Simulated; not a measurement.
The cell is COD entry 1540774, as deposited and not checked against the literature; nothing was relaxed. It is an old determination, and later ones may differ.

A run of the program printed the following.

```
Sr: projections on atomic orbitals take those of the free atom 1s2 2s2 2p6 3s2 3p6 3d10 4s2 4p6 5s2, of charge +0.00 (hamiltonian.pseudopotentials.projection_atoms)
Tl: projections on atomic orbitals take those of the free atom 1s2 2s2 2p6 3s2 3p6 3d10 4s2 4p6 4d10 4f14 5s2 5p6 5d10 6s2 6p1, of charge +0.00 (hamiltonian.pseudopotentials.projection_atoms)
LAPW: plane waves up to 6.238 Å⁻¹, error target 5.0e-4 eV per atom; small_component_spin mean_spin; Sr in spheres of 1.648 Å, 26 of its electrons in bands, Dirac shells []; Tl in spheres of 1.844 Å, 35 of its electrons in bands, Dirac shells []
Engine: dft
Pseudopotentials: kind: all_electron
Pseudopotential: Sr, LAPW, valence charge 26, Koelling and Harmon's equation, gaussian nucleus
Pseudopotential: Tl, LAPW, valence charge 35, Koelling and Harmon's equation, gaussian nucleus
Functional definition: PBE
  parameter kappa = 0.804
  parameter beta = 0.06672455060314922
  exchange = pbe_x(kappa = kappa, mu = beta*pi^2/3)
  correlation = pbe_c(beta = beta)
Crystal: 2 atoms, lattice volume = 65.548 Å³
Basis set: ecut = 148.24931096267068 eV, 257 PW (Γ), exchange–correlation at level 2
Bands: 37, of which v1, the nominal top of the filled ones, is band 31 counted from 1 (30 counted from 0)
Symmetry: 48 space group operations
Space group: Pm-3m (ITA 221), of the structure as read, at distance tolerance 4.0e-5 Å
k-points: 35 of 512
Non-local potential: Sr, projectors of the file, none
Non-local potential: Tl, projectors of the file, none
Initial density: superposition of atomic densities (chi_scale 0.1, normalization cell, long waves kept (reshape's long-wave potential 0.00 eV rms))
Initial wavefunctions: plane waves of lowest kinetic energy (no species holds an atomic orbital)
Functional: x = pbe(κ = 0.804, μ = 0.2195149727645171), c = pbe(β = 0.06672455060314922)
iter 1 solved again at ethr=5.68e-5 eV; its pass at ethr=1.00e-1 eV (dr2=3.46e-2 eV) is discarded
SCF iter   1: F=—  HF=-637296.227476 eV  |F-HF|=—  |Δ(HF+E_count)|=         —  Δρ=5.50e-3  dr2=3.46e-2  ethr=5.68e-5  ⟨swp⟩=3.2  Hψ=8057  notcnv=0
preconditioner: auto → Kerker (q_TF=auto, 2.696 Å⁻¹)  [metal: Δε(μ)=0.073 eV  Ē_g=14.838 eV  σ=0.050 eV  W_gap=0.34  n_scr=18 (ndim 8)  ℏωp=21.0 eV  f_vac=0.000  D(μ)=1.61/eV (n_scr^D=6)]
SCF iter   2: F=—  HF=-637296.180800 eV  |F-HF|=—  |Δ(HF+E_count)|=   4.67e-2  Δρ=5.35e-3  dr2=5.07e-2  ethr=5.67e-5  ⟨swp⟩=2.1  Hψ=4133  notcnv=0
SCF iter   3: F=—  HF=-637296.175550 eV  |F-HF|=—  |Δ(HF+E_count)|=   5.25e-3  Δρ=4.45e-3  dr2=3.63e-2  ethr=5.67e-5  ⟨swp⟩=2.0  Hψ=3940  notcnv=0
SCF iter   4: F=—  HF=-637296.176613 eV  |F-HF|=—  |Δ(HF+E_count)|=   1.06e-3  Δρ=2.31e-3  dr2=1.17e-2  ethr=5.67e-5  ⟨swp⟩=2.0  Hψ=3582  notcnv=0
SCF iter   5: F=—  HF=-637296.174573 eV  |F-HF|=—  |Δ(HF+E_count)|=   2.04e-3  Δρ=8.64e-4  dr2=1.70e-3  ethr=1.92e-5  ⟨swp⟩=2.0  Hψ=3879  notcnv=0
iter 6 solved again at ethr=2.52e-7 eV; its pass at ethr=2.79e-6 eV (dr2=1.54e-4 eV) is discarded
SCF iter   6: F=—  HF=-637296.174175 eV  |F-HF|=—  |Δ(HF+E_count)|=   3.99e-4  Δρ=3.48e-4  dr2=1.54e-4  ethr=2.52e-7  ⟨swp⟩=2.0  Hψ=6592  notcnv=0
SCF iter   7: F=—  HF=-637296.174192 eV  |F-HF|=—  |Δ(HF+E_count)|=   1.73e-5  Δρ=1.99e-4  dr2=4.61e-5  ethr=2.52e-7  ⟨swp⟩=2.0  Hψ=3943  notcnv=0
SCF iter   8: F=—  HF=-637296.174198 eV  |F-HF|=—  |Δ(HF+E_count)|=   6.17e-6  Δρ=1.76e-5  dr2=2.15e-7  ethr=7.56e-8  ⟨swp⟩=2.8  Hψ=3986  notcnv=0
SCF iter   9: F=-637296.174196 eV  HF=-637296.174196 eV  |F-HF|=1.07e-7  |Δ(HF+E_count)|=   1.85e-6  Δρ=1.28e-5  dr2=5.68e-8  ethr=3.52e-10  ⟨swp⟩=3.0  Hψ=4003  notcnv=0
SCF 1 converged in 9 iterations: F = -637296.174196 eV  dr2 = 5.68e-8
NSCF: frozen V_eff on 99 k-points
SCF converged after 9 iterations
Free energy (F): -637296.174196 eV
Harris-Foulkes:  -637296.174196 eV  (|F-HF|=1.07e-7)
Internal energy: -637296.160615 eV  (E = F + TS)
E sigma→0 (E₀):  -637296.167406 eV
Entropy (-TS):   -0.013581 eV (-6.791 meV/atom)
Fermi energy:    12.086981 eV
--- Per-component energies (eV) ---
  E_band       = -4526.936983
  E_kinetic    = 721632.360066
  E_xc         = -13221.056080
  E_electrostatic = -1345707.464601  (all electrons and nuclei)
  E_smearing   = -0.013581  (= −TS)
  E_closure    = 0.000000  (closes the sum)
  E_atoms      = -637291.492387  (free atoms, spherical and without spin; not in F)
  Σ components = -637296.174196   (vs F -637296.174196, Δ=0.00e0)
  Basis errors (estimates in eV, not in F): energy 1.3e-4 per atom: plane waves 1.2e-4 (6.1e-5 summed), levels above the bands 5.8e-47, relativity 2.1e-8, radial functions 1.6e-5, core shells 6.2e-8; eigenvalues (radial functions only) 4.2e-6; not estimated: angular momenta, meshes, grids; target (lapw.basis_error) 5.0e-4; muffin-tin radii Sr 1.648 Å, Tl 1.844 Å
--- Forces (eV/Å), atoms counted from 1 ---
  atom   1  Sr    -0.00000000     0.00000000     0.00000000
  atom   2  Tl    -0.00000000     0.00000000    -0.00000000
  max |Σ_I F_I| component: 1.80e-30 eV/Å
--- Stress (GPa, compression-positive) ---
        1.694469       0.000000       0.000000
        0.000000       1.694469       0.000000
        0.000000       0.000000       1.694469
  P = ⅓ Tr σ = 1.6945 GPa (16.945 kbar)
--- Band table (eV; the first three rows and the last of 35) ---
  k-point 0: bands = ["-238.6974", "-238.6974", "-238.6974", "-114.5617", "-110.6412", "-110.6412", "-110.6394", "-110.6394", "-110.6394", "-97.8880", "-97.8850", "-97.8850", "-97.8850", "-97.8827", "-97.8827", "-97.8827", "-59.7774", "-59.7774", "-59.7774", "-23.7023", "-5.6591", "-5.6591", "-5.6591", "0.6205", "0.6205", "0.7402", "0.7402", "0.7402", "4.2093", "13.3345", "13.3345", "14.9743", "14.9743", "14.9743", "16.5423", "17.1798", "17.1798"]
  k-point 1: bands = ["-238.6974", "-238.6974", "-238.6974", "-114.5617", "-110.6412", "-110.6412", "-110.6394", "-110.6394", "-110.6394", "-97.8880", "-97.8850", "-97.8850", "-97.8850", "-97.8827", "-97.8827", "-97.8827", "-59.7774", "-59.7774", "-59.7774", "-23.7006", "-5.6937", "-5.6571", "-5.6571", "0.6230", "0.6438", "0.7368", "0.7368", "0.7414", "4.3659", "12.6652", "13.3820", "14.7039", "14.7085", "14.7085", "17.1784", "17.5378", "17.5378"]
  k-point 2: bands = ["-238.6974", "-238.6974", "-238.6974", "-114.5617", "-110.6412", "-110.6412", "-110.6394", "-110.6394", "-110.6394", "-97.8880", "-97.8850", "-97.8850", "-97.8850", "-97.8827", "-97.8827", "-97.8827", "-59.7775", "-59.7774", "-59.7774", "-23.6966", "-5.7759", "-5.6524", "-5.6524", "0.6290", "0.6998", "0.7286", "0.7286", "0.7445", "4.8036", "11.1203", "13.5059", "14.2280", "14.2280", "15.3532", "17.1750", "18.3601", "18.3601"]
  k-point 34: bands = ["-238.6974", "-238.6974", "-238.6974", "-114.5617", "-110.6412", "-110.6412", "-110.6394", "-110.6394", "-110.6394", "-97.8880", "-97.8850", "-97.8850", "-97.8850", "-97.8827", "-97.8827", "-97.8827", "-59.7776", "-59.7776", "-59.7776", "-23.6699", "-5.8237", "-5.8237", "-5.8237", "0.6839", "0.6839", "0.6839", "0.8723", "0.8723", "7.4220", "10.6512", "10.6512", "10.6512", "16.4481", "16.4481", "16.4481", "18.5086", "18.5086"]
--- Löwdin populations: 2 sites ---
  site symbol       q [e]
     0     Sr     36.3557
     1     Tl     82.4229
  spilling = 0.001861 (of n_electrons = 119.000000)
```

The cell and starting positions:

```
CELL_PARAMETERS angstrom
4.03200 0.00000 0.00000
0.00000 4.03200 0.00000
0.00000 0.00000 4.03200
ATOMIC_POSITIONS crystal
Sr 0.00000 0.00000 0.00000
Tl 0.50000 0.50000 0.50000
```

Parts of the input that the log doesn't repeat:

```yaml
  band_path:
    path:
      - [0.0, 0.0, 0.0]
      - [0.0, 0.5, 0.0]
      - [0.5, 0.5, 0.0]
      - [0.0, 0.0, 0.0]
      - [0.5, 0.5, 0.5]
      - [0.0, 0.5, 0.0]
      - [0.5, 0.5, 0.5]
      - [0.5, 0.5, 0.0]
    npoints: 14
output:
  forces: true
  stress: true
  eigenvalues: true
  fatbands: true
  populations: true
  dos: { projected: true, de: 0.2, e_range: [-14, 8] }
```

(1) Write the input that produced this log.

Results:

(1) 
```yaml
crystal:
  lattice:
    - [4.032, 0.0, 0.0]
    - [0.0, 4.032, 0.0]
    - [0.0, 0.0, 4.032]
  atoms:
    - { symbol: Sr, position: [0.0, 0.0, 0.0] }
    - { symbol: Tl, position: [0.5, 0.5, 0.5] }
kpoints:
  mp_grid: { grid: [8, 8, 8] }
  band_path:
    path:
      - [0.0, 0.0, 0.0]
      - [0.0, 0.5, 0.0]
      - [0.5, 0.5, 0.0]
      - [0.0, 0.0, 0.0]
      - [0.5, 0.5, 0.5]
      - [0.0, 0.5, 0.0]
      - [0.5, 0.5, 0.5]
      - [0.5, 0.5, 0.0]
    npoints: 14
scf:
  occupations: { method: fermi_dirac, width: 0.05 }
hamiltonian:
  xc: pbe
  pseudopotentials: { kind: all_electron, lapw: { basis_error: 0.0005 } }
output:
  forces: true
  stress: true
  eigenvalues: true
  fatbands: true
  populations: true
  dos: { projected: true, de: 0.2, e_range: [-14, 8] }
```
This is the input that was run; digits and keys that the log doesn't show could differ in an equivalent one.

Time and hardware: the run behind this (2 atoms in its input) needed 41 s of wall time on one thread of Intel Xeon Platinum 8175M (Skylake/Cascade Lake), with a peak memory of 0.38 GiB. Launch command: `dft run input.yaml --threads 1 --pin off --max-ram 2048MiB --backend cpu --events-out ev --progress --plain --runs-dir out`. The host was shared, so the time is rough. The program was a development build.
